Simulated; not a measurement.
InTe, 2 atoms in the cell. The structure is cubic, space group Fm-3m (No. 225). Conventional cell: a = 6.160 Å, b = 6.160 Å, c = 6.160 Å, α = 90.00°, β = 90.00°, γ = 90.00°. Te (site symmetry m-3m) has 6 In at 3.08 Å as nearest neighbours. Around In (site symmetry m-3m) lie 6 Te at 3.08 Å. 

| Property | Result |
| --- | --- |
| Program | unnamed code |
| Task | single point |
| Functional | PBE |
| Potentials or basis | all-electron LAPW, scalar-relativistic |
| Cutoff | 199 eV (chosen from the basis error) |
| Basis error allowed | 0.001 eV/atom |
| k mesh | 8 × 8 × 8 |
| Occupations | gaussian, width 0.019 eV |
| Spin | no spin polarisation |

Potentials or basis: all-electron LAPW, scalar-relativistic.

The run is started by

```console
$ dft run input.yaml --threads 1 --pin off --max-ram 3072MiB --backend cpu --events-out ev --progress --plain --runs-dir out
```

Hardware: 1 thread of Intel(R) Xeon(R) Platinum 8375C CPU @ 2.90GHz (Ice Lake), with other jobs on the host.

Q: How long does it take, and how much memory?

A: Wall time 6.7 s on 1 thread of Intel(R) Xeon(R) Platinum 8375C CPU @ 2.90GHz (Ice Lake), on a shared host, peak memory 0.36 GiB. Counts: scf iterations 8, plane waves 339, k points 29, bands 27.
